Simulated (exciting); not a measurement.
# TaTi (Cmmm) in exciting: reference runs

Aim: a first look at TaTi with PBEsol, on the cell as given.

Everything below comes from runs of exciting sodium. Logs are shortened: lines on timing, memory, paths and dates and some standing lists are left out, and cuts for length are marked.

### Step 1. Starting point

Symmetry: Cmmm, No. 65, orthorhombic system. The conventional cell has a = 3.266 Å, b = 4.595 Å, c = 4.684 Å, α = 90.00°, β = 90.00°, γ = 90.00°. Ta (site symmetry mmm) has 4 Ta at 2.82 Å and 4 Ti at 2.86 Å as nearest neighbours. Around Ti (site symmetry mmm) lie 4 Ti at 2.82 Å and 4 Ta at 2.86 Å.

The cell comes from a database or a generator and needn't be the stable form of this composition.

### Step 2. Single point, PBEsol

input.xml

```xml
<input>
  <title>TaTi</title>
  <structure speciespath="./" tshift="false">
    <crystal scale="1">
      <basevect>3.085687821313 -4.341631881841 0.000000000000</basevect>
      <basevect>3.085687821313 4.341631881841 0.000000000000</basevect>
      <basevect>0.000000000000 0.000000000000 8.851720356602</basevect>
    </crystal>
    <species speciesfile="Ta.xml" rmt="2.3">
      <atom coord="0.000000000000 0.000000000000 0.000000000000"/>
    </species>
    <species speciesfile="Ti.xml" rmt="2">
      <atom coord="0.500000000000 0.500000000000 0.500000000000"/>
    </species>
  </structure>
  <groundstate do="fromscratch" ngridk="10 10 6" rgkmax="9" gmaxvr="14" lmaxapw="10" lmaxmat="10" lmaxvr="8" xctype="GGA_PBE_SOL" stype="Fermi Dirac" swidth="0.00183747" nempty="18" ValenceRelativity="iora*" epsengy="1e-05" epspot="1e-05" maxscl="60" tforce="true" outputlevel="normal"/>
  <properties>
    <chargedensityplot>
      <plot3d>
        <box grid="15 15 24">
          <origin coord="0 0 0"/>
          <point coord="1 0 0"/>
          <point coord="0 1 0"/>
          <point coord="0 0 1"/>
        </box>
      </plot3d>
    </chargedensityplot>
    <elfplot>
      <plot3d>
        <box grid="15 15 24">
          <origin coord="0 0 0"/>
          <point coord="1 0 0"/>
          <point coord="0 1 0"/>
          <point coord="0 0 1"/>
        </box>
      </plot3d>
    </elfplot>
    <exccplot>
      <plot3d>
        <box grid="15 15 24">
          <origin coord="0 0 0"/>
          <point coord="1 0 0"/>
          <point coord="0 1 0"/>
          <point coord="0 0 1"/>
        </box>
      </plot3d>
    </exccplot>
  </properties>
</input>
```

Potentials or basis: all-electron LAPW+lo, shipped species files, valence relativity iora*.

On the command line:

```bash
> OMP_NUM_THREADS=1 exciting_smp
```

INFO.OUT:

```text
================================================================================
EXCITING SODIUM started
All units are atomic (Hartree, Bohr, etc.)
================================================================================

********************************************************************************
* Ground-state run starting from atomic densities                              *
********************************************************************************

++++++++++++++++++++++++++++++++++++++++++++++++++++++++++++++++++++++++++++++++
+ Starting initialization                                                      +
++++++++++++++++++++++++++++++++++++++++++++++++++++++++++++++++++++++++++++++++

 Lattice vectors (cartesian) :
      3.0856878213     -4.3416318818      0.0000000000
      3.0856878213      4.3416318818      0.0000000000
      0.0000000000      0.0000000000      8.8517203566

 Reciprocal lattice vectors (cartesian) :
      1.0181174621     -0.7235971955      0.0000000000
      1.0181174621      0.7235971955     -0.0000000000
     -0.0000000000      0.0000000000      0.7098264579

 Unit cell volume                           :     237.1715899785
 Brillouin zone volume                      :       1.0458681559

 Species :    1 (Ta)
     parameters loaded from                 :    Ta.xml
     name                                   :    tantalum
     nuclear charge                         :     -73.00000000
     electronic charge                      :      73.00000000
     atomic mass                            :  329847.84330000
     muffin-tin radius                      :       2.30000000
     # of radial points in muffin-tin       :     450

     atomic positions (lattice) :
       1 :   0.00000000  0.00000000  0.00000000

 Species :    2 (Ti)
     parameters loaded from                 :    Ti.xml
     name                                   :    titanium
     nuclear charge                         :     -22.00000000
     electronic charge                      :      22.00000000
     atomic mass                            :   87256.20311000
[... 68 lines left out ...]
++++++++++++++++++++++++++++++++++++++++++++++++++++++++++++++++++++++++++++++++
 Total energy                               :    -16456.81573269
 _______________________________________________________________
 Fermi energy                               :         0.41311627
 Kinetic energy                             :     18406.68446243
 Coulomb energy                             :    -34509.72398039
 Exchange energy                            :      -347.73100158
 Correlation energy                         :        -6.04521315
[... 415 lines left out ...]
 RMS change in effective potential (target) :  0.135286E-07  ( 0.100000E-04)
 Absolute change in total energy   (target) :  0.291946E-05  ( 0.100000E-04)
 Charge distance                   (target) :  0.207554E-08  ( 0.100000E-04)
 Abs. change in max-nonIBS-force   (target) :   0.00000      ( 0.500000E-04)

++++++++++++++++++++++++++++++++++++++++++++++++++++++++++++++++++++++++++++++++
| Convergency criteria checked for the last 2 iterations                       +
| Convergence targets achieved. Performing final SCF iteration                 +
++++++++++++++++++++++++++++++++++++++++++++++++++++++++++++++++++++++++++++++++
 Total energy                               :    -16474.34411013
 _______________________________________________________________
 Fermi energy                               :         0.41420275
 Kinetic energy                             :     18395.74208277
 Coulomb energy                             :    -34515.93680050
 Exchange energy                            :      -348.10148097
 Correlation energy                         :        -6.04791143

 DOS at Fermi energy (states/Ha/cell)       :       116.94588305

 Electron charges :
     core                                   :        56.00000000
     core leakage                           :         0.00000910
     valence                                :        39.00000000
     interstitial                           :         5.25099453
     charge in muffin-tin spheres :
                  atom     1    Ta          :        70.22957377
                  atom     2    Ti          :        19.51943170
     total charge in muffin-tins            :        89.74900547
     total charge                           :        95.00000000

++++++++++++++++++++++++++++++++++++++++++++++++++++++++++++++++++++++++++++++++
+ Self-consistent loop stopped                                                 +
++++++++++++++++++++++++++++++++++++++++++++++++++++++++++++++++++++++++++++++++
 STATE.OUT is written

--------------------------------------------------------------------------------
- Writing atomic positions and forces                                          -
--------------------------------------------------------------------------------

 Atomic positions (lattice) :
 atom     1  Ta  :     0.00000000    0.00000000    0.00000000
 atom     2  Ti  :     0.50000000    0.50000000    0.50000000

 Total atomic forces including IBS (cartesian) :
 atom     1  Ta  :     0.00000000    0.00000000    0.00000000
 atom     2  Ti  :     0.00000000    0.00000000    0.00000000

 Atomic force components including IBS (cartesian) :
 atom     1  Ta  :     0.00000000    0.00000000    0.00000000   HF force
                 :     0.00000000    0.00000000    0.00000000   core correction
                 :     0.00000000    0.00000000    0.00000000   IBS correction
 atom     2  Ti  :     0.00000000    0.00000000    0.00000000   HF force
                 :     0.00000000    0.00000000    0.00000000   core correction
                 :     0.00000000    0.00000000    0.00000000   IBS correction

********************************************************************************
* Groundstate module stopped                                                   *
********************************************************************************

--------------------------------------------------------------------------------
- CAUTION! Warnings have been written in file WARNING.OUT !                    -
--------------------------------------------------------------------------------
================================================================================
| EXCITING SODIUM stopped                                                      =
================================================================================
```

stdout:

```text
Info(rhoplot):
 3D density plot written to RHO3D.xml

Info(potplot):
 3D Coulomb potential plot written to VCL3D.xml
 3D exchange-correlation potential plot written to VXC3D.xml

Info(elfplot): 3D ELF plot written to ELF3D.xml
```

WARNINGS.OUT:

```text
Inversion symmetry is present. Consider using input%groundstate%solver%type = "inversionsymmetry"
```

It took 4 min on 1 thread of Intel Xeon 6975P-C (Granite Rapids), shared host; peak memory 0.14 GiB.

Results:

* Free energy: -448289.7749 eV
* Band gap on the k mesh: none (metal or under the smearing width)
* All electrons inside the program's atomic spheres: Ta 70.23; Ti 19.52 (radii Ta 2.3, Ti 2.0 bohr)

Levels at points of the mesh, in eV from the Fermi level:
```csv
k point,band 15,band 16,band 17,band 18,band 19,band 20,band 21,band 22,band 23,band 24
"(0.00, 0.00, 0.00)",-18.80,-7.07,-3.44,-1.08,0.79,0.85,1.02,1.24,2.76,2.88
"(0.50, 0.00, 0.00)",-18.82,-3.18,-1.63,-1.63,-0.71,-0.56,0.08,2.55,3.15,3.87
"(0.50, 0.50, 0.00)",-18.81,-3.79,-3.00,-2.65,-0.85,1.51,3.00,3.63,4.13,4.98
"(0.00, 0.00, 0.50)",-18.80,-5.77,-4.01,-0.62,-0.19,0.17,0.37,2.39,2.48,2.84
"(0.50, 0.00, 0.50)",-18.82,-3.67,-3.38,-1.20,-0.63,1.20,1.64,2.78,3.00,3.97
"(0.50, 0.50, 0.50)",-18.81,-3.11,-2.01,-1.56,-0.90,1.19,1.19,1.73,2.00,4.14
```

Caveat: the log's total energy holds no entropy term; the free energy is that total less TS from the occupations.
